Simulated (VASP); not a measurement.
# SnS2 (Berndtite-2T) (P-3m1) in VASP: settings compared, part 2 of 2

VASP 6.6.1. The steps go on from the part before.

## 4. Relaxation of cell and atoms, vdW-DF

INCAR reads:

```
SYSTEM = SnS2
AGGAC    = 0.0          
ALGO     = Fast           ! electronic algorithm
EDIFF    = 1E-6           ! SCF threshold, eV
EDIFFG   = -0.005         ! ionic threshold
ENCUT    = 600            ! plane-wave cutoff, eV
GGA      = RE             ! functional
IBRION   = 2              ! ionic algorithm
ISIF     = 3              ! what is computed and relaxed
ISMEAR   = -1             ! smearing method
LASPH    = .TRUE.         ! aspherical terms in the spheres
LCHARG   = .FALSE.        ! write CHGCAR
LREAL    = .FALSE.        ! projectors in reciprocal space
LUSE_VDW = .TRUE.       
LWAVE    = .FALSE.        ! write WAVECAR
NELM     = 60             ! most SCF steps
NSW      = 40             ! ionic steps
PREC     = Accurate       ! precision mode
SIGMA    = 0.05           ! smearing width, eV
```

KPOINTS reads:

```
k-points
0
G
  8 8 5
  0 0 0
```

POSCAR reads:

```
SnS2
1.0
    3.6390000000      0.0000000000      0.0000000000
   -1.8195000000      3.1514664444      0.0000000000
    0.0000000000      0.0000000000      5.8680000000
Sn S
1 2
Direct
    0.0000000000      0.0000000000      0.0000000000
    0.6666666667      0.3333333333      0.7500000000
    0.3333333333      0.6666666667      0.2500000000
```

Potentials or basis: VASP PAW PBE potentials, release 64 (Sn_d, S).

Launch:

```console
> cat potpaw_PBE.64/Sn_d/POTCAR potpaw_PBE.64/S/POTCAR > POTCAR
> mpirun -np 1 vasp_std > vasp.out
```

OUTCAR:

```text
SYSTEM = SnS2
   EDIFF = 1E-6
   EDIFFG = -0.005
   ENCUT = 600
   GGA = RE
   IBRION = 2
   ISIF = 3
   ISMEAR = -1
   LASPH = .TRUE.
   LREAL = .FALSE.
   NELM = 60
   NSW = 40
   PREC = Accurate

 ion  position               nearest neighbor table
   1  0.000  0.000  0.000-   2 2.56   3 2.56   2 2.56   3 2.56   2 2.56   3 2.56
   2  0.667  0.333  0.750-   1 2.56   1 2.56   1 2.56
   3  0.333  0.667  0.250-   1 2.56   1 2.56   1 2.56

  LATTYP: Found a hexagonal cell.
 ALAT       =     3.6390000000
 C/A-ratio  =     1.6125309151

  Lattice vectors:

 A1 = (   3.6390000000,   0.0000000000,   0.0000000000)
 A2 = (  -1.8195000000,   3.1514664444,   0.0000000000)
 A3 = (   0.0000000000,   0.0000000000,   5.8680000000)

Analysis of symmetry for initial positions (statically):
=====================================================================
 Subroutine PRICEL returns:
 Original cell was already a primitive cell.

 Routine SETGRP: Setting up the symmetry group for a
 hexagonal supercell.

 Subroutine GETGRP returns: Found 12 space group operations
 (whereof 12 operations were pure point group operations)
 out of a pool of 24 trial point group operations.

The static configuration has the point symmetry D_3d.

Analysis of symmetry for dynamics (positions and initial velocities):
[... 175 lines left out ...]
  in kB       78.8365872     78.8365872     64.6413699      0.0000000      0.0000000      0.0000000
  external PRESSURE =      74.1048481 kB  Pullay stress =       0.0000000 kB
[... 26 lines left out ...]
--------------------------------------- Ionic step        2  -------------------------------------------

 number of electron      26.0000002 magnetization

 E-fermi :   3.7783     XC(G=0):  -8.8911

 val. band max:        3.2323609379   @ k =   0.1250   0.0000   0.0000
 cond. band min:       4.2879405802   @ k =   0.5000   0.0000   0.4000
 fundamental gap:      1.0555796423
 Fermi energy:         3.7783308106

 k-point     1 :       0.0000    0.0000    0.0000
  band No.  band energies     occupation
      1     -17.8049      2.00000
      2     -17.8049      2.00000
      3     -17.7806      2.00000
      4     -17.7676      2.00000
      5     -17.7676      2.00000
      6      -9.5176      2.00000
[... 544 lines left out ...]
  energy  without entropy=       -5.7224714307  energy(sigma->0) =       -5.72247160

Total vdW correction in eV:      4.2965314

[... ionic steps 4 to 15 ...]

--------------------------------------- Ionic step       16  -------------------------------------------

 number of electron      26.0000001 magnetization

------------------------ aborting loop because EDIFF is reached ----------------------------------------
[... 73 lines left out ...]
--------------------------------------- Ionic step       18  -------------------------------------------

 number of electron      26.0000001 magnetization

 Free energy of the ion-electron system (eV)
  ---------------------------------------------------
  ext. energy  EPLUGINS =         0.00000000
  ---------------------------------------------------
  free energy    TOTEN  =        -5.74282950 eV

  energy without entropy =       -5.74282939  energy(sigma->0) =       -5.74282945

 E-fermi :   3.9607     XC(G=0):  -8.8869

 val. band max:        3.2377453306   @ k =   0.1250   0.1250   0.0000
 cond. band min:       4.6342393522   @ k =   0.5000   0.0000   0.4000
 fundamental gap:      1.3964940216
 Fermi energy:         3.9607123569

 k-point     1 :       0.0000    0.0000    0.0000
  band No.  band energies     occupation
      1     -17.6974      2.00000
      2     -17.6974      2.00000
      3     -17.6685      2.00000
      4     -17.6508      2.00000
      5     -17.6508      2.00000
      6      -9.7996      2.00000
[... 505 lines left out ...]
  energy  without entropy=       -5.7428293889  energy(sigma->0) =       -5.74282945

Total vdW correction in eV:      4.3746460

 reached required accuracy - stopping structural energy minimisation
```

CONTCAR:

```text
SnS2
   1.00000000000000
     3.7653885210223002    0.0000000000000000   -0.0000000000000000
    -1.8826942605111501    3.2609221143550213    0.0000000000000000
    -0.0000000000000000   -0.0000000000000001    6.2514920755455465
  Sn              S
     1     2
Direct
     0.0000000000000000    0.0000000000000000    0.0000000000000000
     0.6666666667000030    0.3333333332999970    0.7614678458359075
     0.3333333332999970    0.6666666667000030    0.2385321541640924

  0.00000000E+00  0.00000000E+00  0.00000000E+00
  0.00000000E+00  0.00000000E+00  0.00000000E+00
  0.00000000E+00  0.00000000E+00  0.00000000E+00
```

Run time: 25 min. Hardware: 1 thread of Intel Xeon Platinum 8259CL at 2.50GHz (Skylake/Cascade Lake), shared host; peak memory 0.49 GiB.

What came out:

| Property | Result |
| --- | --- |
| Free energy | -5.7428 eV |
| Relaxed volume | 25.59 Å³/atom |
| Relaxed cell | a = 3.765 Å, b = 3.765 Å, c = 6.251 Å, α = 90.00°, β = 90.00°, γ = 120.00° |
| Space group after relaxing (to 0.05 Å) | P-3m1 (No. 164) |
| Energy gained by relaxing | 50.5 meV/atom |
| Ionic steps | 18 |
| Pressure after relaxing | 0.0 GPa |
| Band gap on the k mesh | 1.40 eV, indirect (least direct gap 1.61 eV) |

Forces in eV/Å, atoms in the order of the input:
```
Sn   0.000  0.000  0.000
S    0.000  0.000  0.002
S    0.000  0.000 -0.002
```

Step by step:
```tsv
step	energy change (eV)	largest force (eV/Å)	pressure (GPa)	volume (Å³)
1	0.0000	0.5597	7.41	67.30
2	-0.0621	0.7704	-3.65	77.91
3	-0.1312	0.2867	0.14	73.07
4	-0.1312	0.2714	0.31	72.95
5	-0.1382	0.1680	0.26	73.42
6	-0.1406	0.0578	0.20	73.91
7	-0.1430	0.0708	-0.02	74.41
8	-0.1468	0.1091	-0.58	75.87
9	-0.1484	0.0831	-0.38	75.85
10	-0.1506	0.0036	0.21	75.76
11	-0.1507	0.0103	0.26	75.75
12	-0.1510	0.0038	0.21	75.94
13	-0.1512	0.0024	0.17	76.14
14	-0.1514	0.0152	0.12	76.54
15	-0.1515	0.0179	-0.04	76.73
16	-0.1515	0.0179	-0.04	76.75
17	-0.1515	0.0186	-0.06	76.79
18	-0.1516	0.0020	0.02	76.76
```

Final structure:
```
CELL_PARAMETERS angstrom
3.76539 0.00000 0.00000
-1.88269 3.26092 0.00000
0.00000 0.00000 6.25149
ATOMIC_POSITIONS crystal
Sn 0.00000 0.00000 0.00000
S 0.66667 0.33333 0.76147
S 0.33333 0.66667 0.23853
```

Levels at points of the mesh, in eV from the valence-band top:
```csv
k point,band 10,band 11,band 12,band 13,band 14,band 15,band 16,band 17
"(0.00, 0.00, 0.00)",-0.53,-0.24,-0.24,-0.03,1.58,3.78,5.32,5.32
"(0.50, 0.00, 0.00)",-2.15,-2.13,-0.62,-0.21,1.58,4.63,6.19,6.48
```

Caveat: the PAW data sets were made with another functional, which shifts forces and pressure a little; spin-orbit coupling is left out, which moves the levels of the heavy elements; an odd mesh through Γ misses points on the zone boundary, where band edges often lie; the volume moved by +14 % from the deposited cell, more than functionals usually miss.

## 5. Summary

| level | gap on the mesh (eV) | pressure (GPa) | relaxed volume (Å³/atom) |
| --- | --- | --- | --- |
| optB86b-vdW | 1.31 | -0.1 | 23.11 |
| rev-vdW-DF2 | 1.29 | 0.0 | 23.14 |
| vdW-DF | 1.40 | 0.0 | 25.59 |

Alike in all rows: task relaxation of cell and atoms; potentials or basis VASP PAW PBE potentials, release 64 (Sn_d, S); no spin polarisation; cell relaxed; k mesh 8 × 8 × 5; cutoff (eV) 600; smearing fermi-dirac 0.05 eV.

Caveats: the PAW data sets were made with another functional, which shifts forces and pressure a little; spin-orbit coupling is left out, which moves the levels of the heavy elements; an odd mesh through Γ misses points on the zone boundary, where band edges often lie; the volume moved by +14 % from the deposited cell, more than functionals usually miss (some runs).

Absolute energies hang on the potentials; compare differences alone.
